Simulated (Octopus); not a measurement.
# TiSe2 (P-3m1) in Octopus: reference runs

Aim: a first look at TiSe2 with PBEsol, on the cell as given.

The COD entry that gives the cell may itself be a prediction, so a difference from it is no test against experiment.

All numbers are computed with Octopus 16.4; they aren't measurements. Logs are shortened: lines on timing, memory, paths and dates and some standing lists are left out, and cuts for length are marked.

### Step 1. The structure

Symmetry: P-3m1, No. 164, trigonal system. The conventional cell has a = 3.536 Å, b = 3.536 Å, c = 6.004 Å, α = 90.00°, β = 90.00°, γ = 120.00°. Se (site symmetry 3m) has 3 Ti at 2.55 Å as nearest neighbours. Ti (site symmetry -3m) has 6 Se at 2.55 Å as nearest neighbours.

### Step 2. Single point, PBEsol

Input file inp:

```
CalculationMode = gs
UnitsOutput = eV_Angstrom
PeriodicDimensions = 3
ExperimentalFeatures = yes
PseudopotentialSet = pseudodojo_pbesol
%LatticeParameters
 1*angstrom | 1*angstrom | 1*angstrom
%
%LatticeVectors
 3.536 | 0 | 0
 -1.768 | 3.0622658278 | 0
 0 | 0 | 6.004
%
%ReducedCoordinates
 "Se" | 0.6666666667 | 0.3333333333 | 0.7448
 "Se" | 0.3333333333 | 0.6666666667 | 0.2552
 "Ti" | 0 | 0 | 0
%
%Spacing
 0.12193103*angstrom | 0.12193103*angstrom | 0.12253061*angstrom
%
DerivativesOrder = 8
%KPointsGrid
 9 | 9 | 5
%
KPointsUseSymmetries = yes
XCFunctional = gga_x_pbe_sol + gga_c_pbe_sol
SmearingFunction = fermi_dirac
Smearing = 0.05*eV
ExtraStates = 9
Eigensolver = chebyshev_filter
ConvRelDens = 3e-7
MaximumIter = 120
```

Potentials or basis: pseudodojo_pbesol (PseudoDojo 0.4, PBEsol).

Command:

```sh
$ OMP_NUM_THREADS=1 octopus > out.log
```

out.log:

```text
Running octopus

[... 13 lines left out ...]

Input: [AllElectronType = no]
Input: [PseudopotentialSet = pseudodojo_pbesol]
Reading Coordinates from ReducedCoordinates block

****************************** Species *******************************
  Species 'Se'
    type             : pseudopotential
    file             : 'Se.upf'
    file format      : UPF2
    valence charge   : 16.0
    atomic number    :  34
    form on file     : kleinman-bylander
    lmax             : 2
    llocal           : -1
    projectors per l : 2
    total projectors : 6
    application form : kleinman-bylander
    orbitals         :  9
    bound orbitals   :  9

  Species 'Ti'
    type             : pseudopotential
    file             : 'Ti.upf'
    file format      : UPF2
    valence charge   : 12.0
    atomic number    :  22
    form on file     : kleinman-bylander
    lmax             : 2
    llocal           : -1
    projectors per l : 2
    total projectors : 6
    application form : kleinman-bylander
    orbitals         : 10
    bound orbitals   : 10

**********************************************************************

***************************** Symmetries *****************************
Space group No.  164
International: P-3m1
Schoenflies: D3d^3
Info: The system has    12 symmorphic symmetries that can be used.
  Index                Rotation matrix                      Fractional translations
    1 :     1   0   0     0   1   0     0   0   1      0.000000    0.000000    0.000000
    2 :    -1   0   0     0  -1   0     0   0  -1      0.000000    0.000000    0.000000
    3 :     0   1   0    -1  -1   0     0   0   1      0.000000    0.000000    0.000000
    4 :     0  -1   0     1   1   0     0   0  -1      0.000000    0.000000    0.000000
    5 :    -1  -1   0     1   0   0     0   0   1      0.000000    0.000000    0.000000
    6 :     1   1   0    -1   0   0     0   0  -1      0.000000    0.000000    0.000000
    7 :     0   1   0     1   0   0     0   0  -1      0.000000    0.000000    0.000000
    8 :     0  -1   0    -1   0   0     0   0   1      0.000000    0.000000    0.000000
    9 :     1   0   0    -1  -1   0     0   0  -1      0.000000    0.000000    0.000000
   10 :    -1   0   0     1   1   0     0   0   1      0.000000    0.000000    0.000000
   11 :    -1  -1   0     0   1   0     0   0  -1      0.000000    0.000000    0.000000
   12 :     1   1   0     0  -1   0     0   0   1      0.000000    0.000000    0.000000
Info: The system also has     0 nonsymmorphic symmetries (not used for electrons).
**********************************************************************

Input: [CurvMethod = curv_affine]
Input: [DerivativesStencil = stencil_stargeneral]

****************************** Lattice *******************************
  Lattice Vectors [A]
    3.536000    0.000000    0.000000
   -1.768000    3.062266    0.000000
    0.000000    0.000000    6.004000
  Cell volume =            65.0123 [A^3]
  Reciprocal-Lattice Vectors [A^-1]
    1.776919    1.025905   -0.000000
    0.000000    2.051809    0.000000
    0.000000   -0.000000    1.046500
  Cell angles [degree]
    alpha =   90.000
    beta  =   90.000
    gamma =  120.000
**********************************************************************

Checking if the generated full k-point grid is symmetric

    50 k-points generated from parameters :
 ---------------------------------------------------
    n =    9    9    5

    s1  =  0.50  0.50  0.50

   index |      weight  |             coordinates              |
       1 |     0.002469 |    0.000000    0.000000    0.000000  |
       2 |     0.014815 |    0.111111    0.000000    0.000000  |
       3 |     0.004938 |    0.000000    0.000000    0.200000  |
[... 106 lines left out ...]
    local part     =  1.2 A
    non-local part =  1.2 A
    orbitals       =  6.1 A

Input: [RelativisticCorrection = non_relativistic]
[... 11 lines left out ...]
      Block       2 contains       4 states:       5 -       8
      Block       3 contains       4 states:       9 -      12
      Block       4 contains       4 states:      13 -      16
      Block       5 contains       4 states:      17 -      20
      Block       6 contains       4 states:      21 -      24
      Block       7 contains       4 states:      25 -      28
      Block       8 contains       3 states:      29 -      31
Info: Ground-state allocation done.
Info: Could not find 'restart/gs' directory for restart.
[... 18 lines left out ...]
** Warning:
**   Cannot do LCAO for all states because there are not enough atomic orbitals.
**   Required: 31. Available: 28. 3 orbitals will be randomized.

Info: Unnormalized total charge =     44.008826
Info: Renormalized total charge =     44.000000

** Warning:
**   Symmetrization discrepancy ratio (scalar) =  4.36892E-06

Info: Setting up Hamiltonian.
Info: Performing initial LCAO calculation with     28 orbitals.
Info: Getting Hamiltonian matrix elements.

Eigenvalues [eV]
 #st  Spin   Eigenvalue      Occupation
#k =       1, k = (  0.000000,  0.000000,  0.000000)
   1   --   -53.366969       2.000000
   2   --   -44.355932       2.000000
   3   --   -44.355750       2.000000
   4   --   -44.355557       2.000000
   5   --   -44.355375       2.000000
   6   --   -44.343863       2.000000
[... 20 lines left out ...]
  27   --     7.032031       0.078848
  28   --    10.557512       0.000000
#k =       2, k = (  0.111111,  0.000000,  0.000000)
   1   --   -53.311765       2.000000
   2   --   -43.988314       2.000000
   3   --   -43.987729       2.000000
   4   --   -43.978473       2.000000
   5   --   -43.978330       2.000000
   6   --   -43.520194       2.000000
[... 20 lines left out ...]
  27   --     7.499353       0.000007
  28   --    11.209229       0.000000
[... 48 further k-points ...]
Fermi energy =     6.872373 eV
Generating random wavefunctions for states       29 and above
Orthogonalizing wavefunctions.
Info: Ground-state restart information will be written to 'restart/gs'.
Info: SCF using complex wavefunctions.
Info: Starting SCF iteration.

** Warning:
**   Symmetrization discrepancy ratio (scalar) =  1.78754E-02

*********************** SCF CYCLE ITER #    1 ************************
 etot  = -8.22265198E+03 abs_ev   =  2.22E+02 rel_ev   =  1.84E-01
 ediff =        3.02E+02 abs_dens =  1.85E+00 rel_dens =  4.21E-02
Matrix vector products: 1250
Converged eigenvectors: 0

#  State  KPoint  Eigenvalue [eV]  Occupation    Error
      1       1      -53.369863    2.000000   ( 2.4E-06)
      1       3      -53.369862    2.000000   ( 2.3E-05)
      1       9      -53.369862    2.000000   ( 4.3E-05)
      1       2      -53.368930    2.000000   ( 3.2E-05)
      1       5      -53.368930    2.000000   ( 4.0E-05)
      1       6      -53.368930    2.000000   ( 4.2E-05)
      1      14      -53.368930    2.000000   ( 6.1E-05)
      1      13      -53.368929    2.000000   ( 9.4E-05)
[... 23 lines left out ...]
     31       4       15.896075    0.000000   ( 1.3E-01)
     31      13       15.976313    0.000000   ( 1.8E-01)
     31      33       15.981849    0.000000   ( 1.4E-01)
     31      12       16.015430    0.000000   ( 1.8E-01)
     31      39       16.019291    0.000000   ( 1.8E-01)
     31       3       16.060728    0.000000   ( 8.8E-02)
     31      48       16.368571    0.000000   ( 1.4E-01)
     31       1       16.795683    0.000000   ( 5.9E-02)

Density of states:

---------%------------------------------------------------------------
---------%------------------------------------------------------------
---------%------------------------------------------------------------
---------%------------------------------------------------------------
---------%------------------------------------------------------------
---------%------------------------------------------------------------
---------%------------------------------------------------------------
---------%-------------%----------------------------------------------
---------%-------------%-------------------%---------%-----%----------
%--------%-------------%-------------------%-------%%%%%%%%%---%%-%%--
                                                        ^

Fermi energy =     3.368672 eV

**********************************************************************

*********************** SCF CYCLE ITER #    2 ************************
 etot  = -8.22609357E+03 abs_ev   =  4.06E+00 rel_ev   =  3.38E-03
 ediff =        1.26E-01 abs_dens =  1.18E+00 rel_dens =  2.68E-02
Matrix vector products: 1250
Converged eigenvectors: 0
[... 175 lines left out ...]
*********************** SCF CYCLE ITER #   17 ************************
 etot  = -8.20822380E+03 abs_ev   =  6.01E-07 rel_ev   =  4.99E-10
 ediff =        1.82E-06 abs_dens =  2.51E-06 rel_dens =  5.70E-08
Matrix vector products: 1250
Converged eigenvectors: 222

#  State  KPoint  Eigenvalue [eV]  Occupation    Error
      1       1      -54.096387    2.000000   ( 2.7E-08)
      1       3      -54.096387    2.000000   ( 3.2E-08)
      1       9      -54.096387    2.000000   ( 2.7E-08)
      1       2      -54.095549    2.000000   ( 2.6E-08)
      1       6      -54.095548    2.000000   ( 2.7E-08)
      1       5      -54.095548    2.000000   ( 2.7E-08)
      1      14      -54.095548    2.000000   ( 2.7E-08)
      1      13      -54.095548    2.000000   ( 2.6E-08)
[... 23 lines left out ...]
     31      22       13.210589    0.000000   ( 1.4E-02)
     31       3       13.301230    0.000000   ( 3.8E-02)
     31       6       13.307153    0.000000   ( 6.5E-03)
     31       5       13.353125    0.000000   ( 1.1E-02)
     31      20       13.609052    0.000000   ( 1.7E-02)
     31      46       13.619526    0.000000   ( 7.6E-03)
     31      44       13.973457    0.000000   ( 8.7E-03)
     31       2       14.311356    0.000000   ( 1.6E-02)

Density of states:

----------%-----------------------------------------------------------
----------%-----------------------------------------------------------
----------%-----------------------------------------------------------
----------%-----------------------------------------------------------
----------%-----------------------------------------------------------
----------%-----------------------------------------------------------
----------%-----------------------------------------------------------
----------%-------------%---------------------------------------------
----------%-------------%------------------------------%%--%-%--------
%---------%-------------%--------------------%-------%%%%%%%%%--%%%%--
                                                          ^

Fermi energy =     3.245533 eV

**********************************************************************

Info: SCF converged in   17 iterations

** Warning:
**   Some of the states are not fully converged!

Info: Number of matrix-vector products:      21250
Info: Finished writing information to 'restart/gs'.

Octopus emitted 21 warnings.
```

Run time: 58 min. Hardware: 1 thread of Intel Xeon at 2.50GHz (Skylake/Cascade Lake), shared host; peak memory 2.8 GiB.

What came out:

```yaml
Free_energy: -8208.2301 eV
Largest_force: 0.094 eV/Å
Band_gap_on_the_k_mesh: none (metal or under the smearing width)
```

Forces on the atoms (eV/Å):
```
Se   0.000  0.000  0.094
Se   0.000  0.000 -0.094
Ti   0.000  0.000  0.000
```
